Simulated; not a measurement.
# CuAgO2: which magnetic state does the SCF reach?, part 2 of 2

How much does the result for CuAgO2 depend on the starting moments? The same cell is run from several starts. System: CuAgO2, the deposited crystal structure (space group C2/m, primitive cell doubled); the cell holds 8 atoms. Source: COD entry 1509289; the sample's temperature and pressure aren't taken into account.

DFT PBE+U, PAW, plane waves, scalar-relativistic; U − J = 4 eV on Cu d. Earlier steps stand in the parts before.

### 6 Parallel moments scaled by 0.03, plain SCF

The input, input.yaml:

```yaml
crystal:
  lattice:
    - [1.22427, 1.4044, 5.58578]
    - [1.22427, -1.4044, 5.58578]
    - [6.0756, 0.0, 0.0]
  atoms:
    - { symbol: O, position: [0.3495, 0.3495, 0.7962] }
    - { symbol: O, position: [0.8495, 0.8495, 0.2962] }
    - { symbol: O, position: [0.1505, 0.1505, 0.7038] }
    - { symbol: O, position: [0.6505, 0.6505, 0.2038] }
    - { symbol: Ag, position: [0.0, 0.0, 0.0] }
    - { symbol: Ag, position: [0.5, 0.5, 0.5] }
    - { symbol: Cu, position: [0.25, 0.25, 0.25], spin: 0.03 }
    - { symbol: Cu, position: [0.75, 0.75, 0.75], spin: 0.03 }
magnetization:
  spin_polarized: true
hamiltonian:
  xc: pbe
  pseudopotentials: { kind: paw }
  hubbard: { sites: [{ species: Cu, l: d, u_eff: 4.0 }] }
basis:
  ecutwfc: 420
kpoints:
  mp_grid: { grid: [6, 6, 3] }
scf:
  occupations: { method: fermi_dirac, width: 0.02 }
  lower_state_search: "off"
output:
  forces: true
  stress: true
```

Output, shortened:

```text
[... 16 lines as in an earlier run ...]
Bands: 61, of which v1, the nominal top of the filled ones, is band 50 counted from 1 (49 counted from 0)
[... 12 lines as in an earlier run ...]
Starting moments: Σ|m| = 0.06 μB on 2 of 8 sites
[... 2 lines as in an earlier run ...]
SCF iter   1: F=—  HF=-30692.584065 eV  |F-HF|=—  |Δ(HF+E_count)|=         —  Δρ=5.07e-2 (↑5.07e-2 ↓4.87e-2)  dr2=8.48e0  dr2_m=2.78e-3  M=0.000 μB ∫|m|=0.019 μB  β_m=0.30  ethr=3.10e-3  ⟨swp⟩=5.4  Hψ=13388  notcnv=0  defer=8
[...]
[... 1 line as in an earlier run ...]
[...]
spin-set hold released at iteration 7 (site moments contracting): the magnetisation degrees of freedom join the quasi-Newton model from the next iteration; the mixer history was flushed
[...]
SCF iter  19: F=-30691.834172 eV  HF=-30691.834172 eV  |F-HF|=4.00e-11  |Δ(HF+E_count)|=  9.09e-11  Δρ=3.44e-7 (↑3.44e-7 ↓1.59e-7)  dr2=1.97e-10  dr2_m=2.31e-11  M=0.000 μB ∫|m|=0.000 μB  ethr=5.08e-12  ⟨swp⟩=1.0  Hψ=9485  notcnv=0
WARN: the starting moments were not kept: the SCF closed with an absolute magnetisation of 2.3e-5 μB, where they sum to 0.06 μB in size (2 sites). That is at most 0.1 of that sum. Measured as dr2_m measures the in/out step, that magnetisation stands 2.2e-10 eV from none, at or under the [...]
SCF converged after 19 iterations
Magnetization: 0.0000 μB (50.0000 up, 50.0000 down)
Absolute magnetization: 0.0000 μB (∫|ρ↑−ρ↓|, with the PAW one-centre terms)
Spin contamination: 0.0000 ħ² per cell (⟨S²⟩ above its minimum at these occupations)
[...]
Free energy (F): -30691.834172 eV
[...]
E sigma→0 (E₀):  -30691.833885 eV
Entropy (-TS):   -0.000574 eV (-0.072 meV/atom)
Fermi energy:    11.506270 eV
[... 32 lines left out: energy terms, forces, stress ...]
Occupation matrices written to <dir>
```

It took 24 s on 2 threads of an Arm CPU, shared host; peak memory 0.64 GiB.

This is the state of step 2 again (non-magnetic), after 19 iterations.

### 7 Moments +- scaled by 0.4, plain SCF

Edit input.yaml of step 6 so:

```diff
@@ -12,4 +12,4 @@
     - { symbol: Ag, position: [0.5, 0.5, 0.5] }
-    - { symbol: Cu, position: [0.25, 0.25, 0.25], spin: 0.03 }
-    - { symbol: Cu, position: [0.75, 0.75, 0.75], spin: 0.03 }
+    - { symbol: Cu, position: [0.25, 0.25, 0.25], spin: 0.4 }
+    - { symbol: Cu, position: [0.75, 0.75, 0.75], spin: -0.4 }
 magnetization:
```

Output, shortened:

```text
[... 29 lines as in an earlier run ...]
Starting moments: Σ|m| = 0.8 μB on 2 of 8 sites
Starting magnetic order: antiferromagnet; a translation exchanges its spin sublattices: spin-degenerate at every k-point
[... 3 lines as in an earlier run ...]
SCF iter   1: F=—  HF=-30692.613713 eV  |F-HF|=—  |Δ(HF+E_count)|=         —  Δρ=5.54e-2 (↑5.54e-2 ↓5.54e-2)  dr2=8.68e0  dr2_m=4.72e-1  M=-0.000 μB ∫|m|=0.216 μB  β_m=0.30  ethr=3.10e-3  ⟨swp⟩=5.4  Hψ=13460  notcnv=0  defer=6
[...]
[... 1 line as in an earlier run ...]
[...]
spin-set hold released at iteration 7 (site moments contracting): the magnetisation degrees of freedom join the quasi-Newton model from the next iteration; the mixer history was flushed
[...]
SCF iter  20: F=-30691.834172 eV  HF=-30691.834172 eV  |F-HF|=2.91e-10  |Δ(HF+E_count)|=   5.32e-9  Δρ=4.50e-7 (↑3.96e-7 ↓4.50e-7)  dr2=5.19e-10  dr2_m=8.57e-12  M=0.000 μB ∫|m|=0.000 μB  ethr=3.70e-11  ⟨swp⟩=1.6  Hψ=10518  notcnv=0
WARN: the starting moments were not kept: the SCF closed with an absolute magnetisation of 1.6e-5 μB, where they sum to 0.8 μB in size (2 sites). That is at most 0.1 of that sum. Measured as dr2_m measures the in/out step, that magnetisation stands 1.8e-10 eV from none, at or under the [...]
SCF converged after 20 iterations
an eigenvalue changed by more than its tolerance at an iteration that met the thresholds in force, so the SCF went on 1 time: the last check found none over its tolerance
Magnetization: 0.0000 μB (50.0000 up, 50.0000 down)
Absolute magnetization: 0.0000 μB (∫|ρ↑−ρ↓|, with the PAW one-centre terms)
Spin contamination: 0.0000 ħ² per cell (⟨S²⟩ above its minimum at these occupations)
[...]
Free energy (F): -30691.834172 eV
[...]
E sigma→0 (E₀):  -30691.833885 eV
Entropy (-TS):   -0.000574 eV (-0.072 meV/atom)
Fermi energy:    11.506265 eV
[... 32 lines left out: energy terms, forces, stress ...]
Occupation matrices written to <dir>
```

Wall time 25 s (2 threads of an Arm CPU, shared host); peak memory 0.66 GiB.

The run ends in the same state as step 2 (non-magnetic); it took 20 iterations.

### 8 A moment on one site alone, plain SCF

Edit input.yaml of step 7 so:

```diff
@@ -12,4 +12,4 @@
     - { symbol: Ag, position: [0.5, 0.5, 0.5] }
-    - { symbol: Cu, position: [0.25, 0.25, 0.25], spin: 0.4 }
-    - { symbol: Cu, position: [0.75, 0.75, 0.75], spin: -0.4 }
+    - { symbol: Cu, position: [0.25, 0.25, 0.25] }
+    - { symbol: Cu, position: [0.75, 0.75, 0.75], spin: 1.0 }
 magnetization:
```

Output, shortened:

```text
[... 29 lines as in an earlier run ...]
Starting moments: Σ|m| = 1 μB on 1 of 8 sites
[... 2 lines as in an earlier run ...]
SCF iter   1: F=—  HF=-30692.457096 eV  |F-HF|=—  |Δ(HF+E_count)|=         —  Δρ=7.80e-2 (↑7.80e-2 ↓4.97e-2)  dr2=8.78e0  dr2_m=1.50e0  M=0.001 μB ∫|m|=0.328 μB  β_m=0.30  ethr=3.10e-3  ⟨swp⟩=5.4  Hψ=13411  notcnv=0  defer=6
[...]
[... 1 line as in an earlier run ...]
[...]
spin-set hold released at iteration 7 (site moments contracting): the magnetisation degrees of freedom join the quasi-Newton model from the next iteration; the mixer history was flushed
[...]
SCF iter  23: F=-30691.834172 eV  HF=-30691.834172 eV  |F-HF|=2.75e-9  |Δ(HF+E_count)|=  6.44e-10  Δρ=1.08e-6 (↑1.08e-6 ↓9.13e-7)  dr2=2.79e-9  dr2_m=7.68e-11  M=0.000 μB ∫|m|=0.000 μB  ethr=1.81e-12  ⟨swp⟩=1.0  Hψ=10832  notcnv=0
WARN: the starting moments were not kept: the SCF closed with an absolute magnetisation of 3.8e-5 μB, where they sum to 1 μB in size (1 site). That is at most 0.1 of that sum. Measured as dr2_m measures the in/out step, that magnetisation stands 7.9e-10 eV from none, at or under the [...]
SCF converged after 23 iterations
Magnetization: 0.0000 μB (50.0000 up, 50.0000 down)
Absolute magnetization: 0.0000 μB (∫|ρ↑−ρ↓|, with the PAW one-centre terms)
Spin contamination: 0.0000 ħ² per cell (⟨S²⟩ above its minimum at these occupations)
[...]
Free energy (F): -30691.834172 eV
[...]
E sigma→0 (E₀):  -30691.833885 eV
Entropy (-TS):   -0.000574 eV (-0.072 meV/atom)
Fermi energy:    11.506266 eV
[... 32 lines left out: energy terms, forces, stress ...]
Occupation matrices written to <dir>
```

Run time: 28 s. Hardware: 2 threads of an Arm CPU, shared host; peak memory 0.66 GiB.

The run ends in the same state as step 2 (non-magnetic); it took 23 iterations.

### 9 Parallel moments, Broyden mixing, no switch to direct minimisation

Edit input.yaml of step 8 so:

```diff
@@ -12,3 +12,3 @@
     - { symbol: Ag, position: [0.5, 0.5, 0.5] }
-    - { symbol: Cu, position: [0.25, 0.25, 0.25] }
+    - { symbol: Cu, position: [0.25, 0.25, 0.25], spin: 1.0 }
     - { symbol: Cu, position: [0.75, 0.75, 0.75], spin: 1.0 }
@@ -27,2 +27,4 @@
   lower_state_search: "off"
+  algorithm: density_mixing
+  mixing: { algorithm: broyden, beta: 0.3 }
 output:
```

Output, shortened:

```text
[... 29 lines as in an earlier run ...]
Starting moments: Σ|m| = 2 μB on 2 of 8 sites
[... 2 lines as in an earlier run ...]
SCF iter   1: F=—  HF=-30692.333426 eV  |F-HF|=—  |Δ(HF+E_count)|=         —  Δρ=9.84e-2 (↑9.84e-2 ↓5.05e-2)  dr2=9.07e0  dr2_m=3.03e0  M=0.034 μB ∫|m|=0.611 μB  β_m=0.30  ethr=3.10e-3  ⟨swp⟩=5.6  Hψ=13839  notcnv=0  defer=11
[... 2 lines as in an earlier run ...]
[...]
spin-set hold released at iteration 7 (site moments contracting): the magnetisation degrees of freedom join the quasi-Newton model from the next iteration; the mixer history was flushed
[...]
SCF iter  22: F=-30691.834172 eV  HF=-30691.834172 eV  |F-HF|=1.20e-10  |Δ(HF+E_count)|=   1.04e-9  Δρ=2.97e-7 (↑2.60e-7 ↓2.97e-7)  dr2=1.50e-10  dr2_m=7.92e-12  M=0.000 μB ∫|m|=0.000 μB  ethr=1.00e-12  ⟨swp⟩=1.0  Hψ=10842  notcnv=0
WARN: the starting moments were not kept: the SCF closed with an absolute magnetisation of 1.1e-5 μB, where they sum to 2 μB in size (2 sites). That is at most 0.1 of that sum. Measured as dr2_m measures the in/out step, that magnetisation stands 3.7e-11 eV from none, at or under the [...]
this state was not tested for a lower state beside it, because the mixer in use, unlike msr1, does not test its closes by its own steps (another_mixer; see scf.mixing.algorithm and scf.lower_state_search)
SCF converged after 22 iterations
Magnetization: 0.0000 μB (50.0000 up, 50.0000 down)
Absolute magnetization: 0.0000 μB (∫|ρ↑−ρ↓|, with the PAW one-centre terms)
Spin contamination: 0.0000 ħ² per cell (⟨S²⟩ above its minimum at these occupations)
[...]
Free energy (F): -30691.834172 eV
[...]
E sigma→0 (E₀):  -30691.833885 eV
Entropy (-TS):   -0.000574 eV (-0.072 meV/atom)
Fermi energy:    11.506266 eV
[... 32 lines left out: energy terms, forces, stress ...]
Occupation matrices written to <dir>
```

It took 26 s on 2 threads of an Arm CPU, shared host; peak memory 0.64 GiB.

The run ends in the same state as step 2 (non-magnetic); it took 22 iterations.

### 10 All ends together

```tsv
step	iterations	state	moments of Cu7 Cu8 (μB)	total (μB)	gap (eV)	pressure (GPa)	above lowest (meV/atom)
2	19	1	0.00 0.00	0.00	0.14	4.2	0.0
3	20	1	0.00 0.00	0.00	0.14	4.2	0.0
4	12	1	0.00 0.00	0.00	0.14	4.2	0.0
5	17	1	0.00 0.00	0.00	0.14	4.2	0.0
6	19	1	0.00 0.00	0.00	0.14	4.2	0.0
7	20	1	0.00 0.00	0.00	0.14	4.2	0.0
8	23	1	0.00 0.00	0.00	0.14	4.2	0.0
9	22	1	0.00 0.00	0.00	0.14	4.2	0.0
```

States are numbered from the lowest. Starts by step: 2 parallel moments, plain SCF; 3 opposed moments +-, plain SCF; 4 no spin polarisation; 5 spin on, no moments given (the program may seed its own), plain SCF; 6 parallel moments scaled by 0.03, plain SCF; 7 moments +- scaled by 0.4, plain SCF; 8 a moment on one site alone, plain SCF; 9 parallel moments, Broyden mixing, no switch to direct minimisation.

The 8 runs of this session took 2.9 min in all, from 8.6 s to 28 s each.

Decimal logarithm of the largest residual (eV) by iteration, counted through all cycles of a run (7 of the 8 runs):

```tsv
iteration	step 2	step 3	step 4	step 5	step 6	step 7	step 8
1	1.0	1.0	0.8	0.9	0.9	0.9	0.9
2	0.3	0.3	-0.4	0.3	0.3	0.3	0.3
3	-0.1	-0.1	0.2	0.1	-0.3	-0.3	-0.3
4	-0.4	-0.4	-0.1	0.5	-0.7	-0.6	-0.6
5	-0.6	-0.6	-1.0	0.0	-1.3	-1.3	-0.9
7	-1.1	-1.1	-3.1	-0.6	-2.4	-1.9	-1.4
9	-2.0	-1.8	-5.3	-1.5	-2.3	-2.1	-1.2
11	-3.3	-3.3	-6.7	-2.5	-3.4	-3.6	-3.5
13	-3.5	-3.7	-	-3.7	-5.2	-3.8	-2.7
15	-5.8	-4.2	-	-3.4	-6.5	-4.5	-4.6
17	-6.5	-6.2	-	-7.1	-8.2	-5.8	-5.9
19	-10.1	-8.5	-	-	-9.7	-7.4	-7.2
21	-	-	-	-	-	-	-7.9
23	-	-	-	-	-	-	-8.6
```

### 11 What came out

This closing draws on all 2 parts.

| quantity | value |
| --- | --- |
| distinct states | 1 from 8 converged runs |
| lowest state from plain starts | non-magnetic |
| total moment | 0.00 μB per cell |
| gap on the k-mesh | 0.14 eV |
| pressure | 4.2 GPa |
| largest force | 0.586 eV/Å |

What this shows: Distinct end states: 1, from 8 converged runs. Spin polarisation gains nothing here: every starting moment dies out. These are lowest states among those tried, not proven ground states.
